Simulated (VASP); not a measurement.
# KH3O2 (P2_1/c) in VASP: a series of runs

The runs below take KH3O2 through electric field gradients, with PBE, r2SCAN, LDA.

Program: VASP 6.6.1. These are calculated values, not measurements. Logs are shortened: lines on timing, memory, paths and dates and some standing lists are left out, and cuts for length are marked.

**1. Starting point**

The structure is monoclinic, space group P2_1/c (No. 14). The conventional cell has a = 5.781 Å, b = 5.692 Å, c = 7.875 Å, α = 90.00°, β = 109.79°, γ = 90.00°. Around K (site symmetry 1) lie 10 H at 2.73 to 3.04 Å and 6 O at 2.76 to 2.86 Å. H (site symmetry 1) has 1 O at 0.97 Å as nearest neighbours. H (site symmetry 1) has 1 O at 1.02 Å as nearest neighbours. H (site symmetry 1) has 1 O at 1.02 Å as nearest neighbours. O (site symmetry 1) is surrounded by 2 H at 1.02 Å. O (site symmetry 1) is surrounded by 1 H at 0.97 Å.

The cell comes from a database or a generator and needn't be the stable form of this composition.

**2. Electric field gradients, PBE**

The input, INCAR:

```
PREC     = Accurate       # precision mode
ENCUT    = 520            # plane-wave cutoff, eV
EDIFF    = 1E-8           # SCF threshold, eV
ISMEAR   = -1             # smearing method
SIGMA    = 0.02           # smearing width, eV
LREAL    = Auto         
LASPH    = True           # aspherical terms in the spheres
NELM     = 60             # most SCF steps
ALGO     = Normal         # electronic algorithm
ISIF     = 2              # what is computed and relaxed
LWAVE    = False          # write WAVECAR
LCHARG   = False          # write CHGCAR
GGA      = PE             # functional
LEFG     = True         
NBANDS   = 66             # bands
```

The input, KPOINTS:

```
regular mesh
0
Gamma
  4 4 3
```

The input, POSCAR:

```
KH3O2
1.0
    5.7809945045      0.0000000000      0.0000000000
    0.0000000000      5.6918400700      0.0000000000
   -2.6658253077      0.0000000000      7.4103903556
K H O
4 12 8
Direct
    0.6995991500      0.7550947700      0.4233878100
    0.3004008500      0.2550947700      0.0766121900
    0.3004008500      0.2449052300      0.5766121900
    0.6995991500      0.7449052300      0.9233878100
    0.9865465000      0.9754613300      0.2467663400
    0.0134535000      0.4754613300      0.2532336600
    0.0134535000      0.0245386700      0.7532336600
    0.9865465000      0.5245386700      0.7467663400
    0.2292479400      0.7106291300      0.1539156000
    0.7707520600      0.2106291300      0.3460844000
    0.7707520600      0.2893708700      0.8460844000
    0.2292479400      0.7893708700      0.6539156000
    0.2290378400      0.7030915800      0.4585281000
    0.2290378400      0.7969084200      0.9585281000
    0.7709621600      0.2969084200      0.5414719000
    0.7709621600      0.2030915800      0.0414719000
    0.6568839900      0.2438586300      0.9148308800
    0.9445029600      0.1415663500      0.2374014900
    0.9445029600      0.3584336500      0.7374014900
    0.0554970400      0.8584336500      0.7625985100
    0.3431160100      0.7561413700      0.0851691200
    0.6568839900      0.2561413700      0.4148308800
    0.3431160100      0.7438586300      0.5851691200
    0.0554970400      0.6415663500      0.2625985100
```

Potentials or basis: VASP PAW PBE potentials, release 64 (K_sv, H, O).

Launch:

```
$ cat potpaw_PBE.64/K_sv/POTCAR potpaw_PBE.64/H/POTCAR potpaw_PBE.64/O/POTCAR > POTCAR
$ mpirun -np 1 vasp_std > vasp.out
```

OUTCAR:

```text
PREC = Accurate
   ENCUT = 520
   EDIFF = 1E-8
   ISMEAR = -1
   LREAL = Auto
   LASPH = True
   NELM = 60
   ISIF = 2
   GGA = PE

 ion  position               nearest neighbor table
   1  0.700  0.755  0.423-  21 2.76  23 2.77  20 2.83  24 2.83  22 2.85  22 2.86
   2  0.300  0.255  0.077-  22 2.76  17 2.77  19 2.83  18 2.83  21 2.85  21 2.86
   3  0.300  0.245  0.577-  17 2.76  22 2.77  18 2.83  19 2.83  23 2.85  23 2.86
   4  0.700  0.745  0.923-  23 2.76  21 2.77  24 2.83  20 2.83  17 2.85  17 2.86
   5  0.987  0.975  0.247-  18 0.97
   6  0.013  0.475  0.253-  24 0.97
   7  0.013  0.025  0.753-  20 0.97
   8  0.987  0.525  0.747-  19 0.97
   9  0.229  0.711  0.154-  21 1.02
  10  0.771  0.211  0.346-  22 1.02
  11  0.771  0.289  0.846-  17 1.02
  12  0.229  0.789  0.654-  23 1.02
  13  0.229  0.703  0.459-  23 1.02
  14  0.229  0.797  0.959-  21 1.02
  15  0.771  0.297  0.541-  22 1.02
  16  0.771  0.203  0.041-  17 1.02
  17  0.657  0.244  0.915-  11 1.02  16 1.02   3 2.76   2 2.77   4 2.85   4 2.86
  18  0.945  0.142  0.237-   5 0.97   3 2.83   2 2.83
  19  0.945  0.358  0.737-   8 0.97   2 2.83   3 2.83
  20  0.055  0.858  0.763-   7 0.97   1 2.83   4 2.83
  21  0.343  0.756  0.085-   9 1.02  14 1.02   1 2.76   4 2.77   2 2.85   2 2.86
  22  0.657  0.256  0.415-  10 1.02  15 1.02   2 2.76   3 2.77   1 2.85   1 2.86
  23  0.343  0.744  0.585-  12 1.02  13 1.02   4 2.76   1 2.77   3 2.85   3 2.86
  24  0.055  0.642  0.263-   6 0.97   4 2.83   1 2.83

  LATTYP: Found a simple monoclinic cell.
 ALAT       =     5.7809945045
 B/A-ratio  =     0.9845780109
 C/A-ratio  =     1.3622760121
 COS(beta)  =    -0.3385041682

  Lattice vectors:

 A1 = (   5.7809945045,   0.0000000000,   0.0000000000)
 A2 = (   0.0000000000,   5.6918400700,   0.0000000000)
 A3 = (  -2.6658253077,   0.0000000000,   7.4103903556)

Analysis of symmetry for initial positions (statically):
=====================================================================
 Subroutine PRICEL returns:
 Original cell was already a primitive cell.

 Routine SETGRP: Setting up the symmetry group for a
 simple monoclinic supercell.

[... 1537 lines left out ...]
     60       7.9572      0.00000
 [bands above 60 left out]

------------------------ aborting loop because EDIFF is reached ----------------------------------------

  FORCE on cell =-STRESS in cart. coord.  units (eV):
  Direction    XX          YY          ZZ          XY          YZ          ZX
  --------------------------------------------------------------------------------------
  -------------------------------------------------------------------------------------
  Total        4.4226218      4.2316090      4.5682684      0.0000000      0.0000000     -0.0571285
  in kB       29.0598957     27.8048004     30.0169017      0.0000000      0.0000000     -0.3753765
  external PRESSURE =      28.9605326 kB  Pullay stress =       0.0000000 kB

 VOLUME and BASIS-vectors are now :
 -----------------------------------------------------------------------------
  energy-cutoff  :      520.00
  volume of cell :      243.84
      direct lattice vectors                 reciprocal lattice vectors
     5.780994504  0.000000000  0.000000000     0.172980618  0.000000000  0.062228315
     0.000000000  5.691840070  0.000000000     0.000000000  0.175690109  0.000000000
    -2.665825308  0.000000000  7.410390356     0.000000000  0.000000000  0.134945658

 POSITION                                       TOTAL-FORCE (eV/Angst)
 -----------------------------------------------------------------------------------
      2.91570      4.29788      3.13747        -0.013476     -0.003300      0.004067
      1.53238      1.45196      0.56773         0.013476     -0.003300     -0.004067
      0.19947      1.39396      4.27292         0.013476      0.003300     -0.004067
      1.58279      4.23988      6.84266        -0.013476      0.003300      0.004067
      5.04538      5.55217      1.82863         0.092195     -0.379512      0.029974
     -0.59730      2.70625      1.87656        -0.092195     -0.379512     -0.029974
[... 16 lines left out ...]
      0.42359      4.23392      4.33633         0.427883     -0.004960      0.161028
     -0.37921      3.65169      1.94596         0.073419      0.400893      0.016938
 -----------------------------------------------------------------------------------
    total drift:                                0.000000      0.000000     -0.000000

  FREE ENERGIE OF THE ION-ELECTRON SYSTEM (eV)
  ---------------------------------------------------
  free  energy   TOTEN  =      -114.0985045790 eV

  energy  without entropy=     -114.0985045790  energy(sigma->0) =     -114.09850458

 Electric field gradients (V/A^2)
---------------------------------------------------------------------
 ion       V_xx      V_yy      V_zz      V_xy      V_xz      V_yz
---------------------------------------------------------------------
   1       2.919     1.669    -4.589     3.326     3.229    -5.810
   2       2.919     1.669    -4.589    -3.326     3.229     5.810
   3       2.919     1.669    -4.589     3.326     3.229    -5.810
   4       2.919     1.669    -4.589    -3.326     3.229     5.810
   5     -17.151    36.707   -19.556   -13.552     0.819    -4.352
   6     -17.151    36.707   -19.556    13.552     0.819     4.352
[... 16 lines left out ...]
  23      12.202   -79.975    67.773   -21.146   -22.675    51.241
  24     -51.566   102.407   -50.842    44.120    -0.348    14.353
---------------------------------------------------------------------

 Electric field gradients after diagonalization (V/A^2)
 (convention: |V_zz| > |V_xx| > |V_yy|)
----------------------------------------------------------------------
 ion       V_xx      V_yy      V_zz     asymmetry (V_yy - V_xx)/ V_zz
----------------------------------------------------------------------
   1       6.006     3.659    -9.664       0.243
   2       6.006     3.659    -9.664       0.243
   3       6.006     3.659    -9.664       0.243
   4       6.006     3.659    -9.664       0.243
   5     -20.445   -19.806    40.251       0.016
   6     -20.445   -19.806    40.251       0.016
[... 16 lines left out ...]
  23      93.527     4.182   -97.710       0.914
  24     -64.591   -50.706   115.297       0.120
----------------------------------------------------------------------

           NMR quadrupolar parameters

 Cq : quadrupolar parameter    Cq=e*Q*V_zz/h
 eta: asymmetry parameters     (V_yy - V_xx)/ V_zz
 Q  : nuclear electric quadrupole moment in mb (millibarn)
----------------------------------------------------------------------
 ion       Cq(MHz)       eta       Q (mb)
----------------------------------------------------------------------
   1      -0.023       0.243       1.000
   2      -0.023       0.243       1.000
   3      -0.023       0.243       1.000
   4      -0.023       0.243       1.000
   5       0.097       0.016       1.000
   6       0.097       0.016       1.000
[... 16 lines left out ...]
  23      -0.236       0.914       1.000
  24       0.279       0.120       1.000
----------------------------------------------------------------------
```

OSZICAR:

```text
N       E                     dE             d eps       ncg     rms          rms(c)
DAV:   1     0.730816520856E+03    0.73082E+03   -0.48192E+04  2772   0.137E+03
DAV:   2    -0.656382879426E+02   -0.79645E+03   -0.76788E+03  3326   0.376E+02
DAV:   3    -0.125319992103E+03   -0.59682E+02   -0.59360E+02  3768   0.990E+01
[... 12 lines left out ...]
DAV:  16    -0.114098504532E+03   -0.41722E-07   -0.78503E-08  3104   0.116E-03    0.439E-04
DAV:  17    -0.114098504546E+03   -0.14195E-07   -0.81111E-09  2360   0.414E-04    0.205E-04
DAV:  18    -0.114098504562E+03   -0.16194E-07   -0.61277E-09  2184   0.308E-04    0.661E-05
DAV:  19    -0.114098504572E+03   -0.10522E-07   -0.97678E-10  2016   0.131E-04    0.225E-05
DAV:  20    -0.114098504579E+03   -0.66038E-08   -0.38054E-10  2016   0.801E-05
   1 F= -.11409850E+03 E0= -.11409850E+03  d E =-.261833E-11
```

It took 9 min on 1 thread of Intel Xeon Platinum 8488C (Sapphire Rapids), shared host; peak memory 0.44 GiB.

Results:

- Free energy: -114.0985 eV
- Pressure: 2.9 GPa
- Largest force: 0.457 eV/Å
- Band gap on the k mesh: 4.66 eV, indirect (least direct gap 4.69 eV)

Forces in eV/Å, atoms in the order of the input:
```
K   -0.013 -0.003  0.004
K    0.013 -0.003 -0.004
K    0.013  0.003 -0.004
K   -0.013  0.003  0.004
H    0.092 -0.380  0.030
H   -0.092 -0.380 -0.030
H   -0.092  0.380 -0.030
H    0.092  0.380  0.030
H   -0.296 -0.095  0.171
H    0.296 -0.095 -0.171
H    0.296  0.095 -0.171
H   -0.296  0.095  0.171
H   -0.118 -0.085 -0.324
H   -0.118  0.085 -0.324
H    0.118  0.085  0.324
H    0.118 -0.085  0.324
O   -0.428 -0.005 -0.161
O   -0.073  0.401 -0.017
O   -0.073 -0.401 -0.017
O    0.073 -0.401  0.017
O    0.428  0.005  0.161
O   -0.428  0.005 -0.161
O    0.428 -0.005  0.161
O    0.073  0.401  0.017
```

Stress tensor (GPa, compression positive):
```
 2.91  0.00 -0.04
 0.00  2.78  0.00
-0.04  0.00  3.00
```

Electric field gradients, principal values (V/Å²):
```csv
atom,Vxx,Vyy,Vzz
1 K,3.659,6.006,-9.664
2 K,3.659,6.006,-9.664
3 K,3.659,6.006,-9.664
4 K,3.659,6.006,-9.664
5 H,-19.806,-20.445,40.251
6 H,-19.806,-20.445,40.251
7 H,-19.806,-20.445,40.251
8 H,-19.806,-20.445,40.251
9 H,-9.841,-12.515,22.356
10 H,-9.841,-12.515,22.356
11 H,-9.841,-12.515,22.356
12 H,-9.841,-12.515,22.356
13 H,-9.631,-12.302,21.933
14 H,-9.631,-12.302,21.933
15 H,-9.631,-12.302,21.933
16 H,-9.631,-12.302,21.933
17 O,4.182,93.527,-97.710
18 O,-50.706,-64.591,115.297
19 O,-50.706,-64.591,115.297
20 O,-50.706,-64.591,115.297
21 O,4.182,93.527,-97.710
22 O,4.182,93.527,-97.710
23 O,4.182,93.527,-97.710
24 O,-50.706,-64.591,115.297
```

Caveat: an odd mesh through Γ misses points on the zone boundary, where band edges often lie.

(Continued in part 2 of 2.)
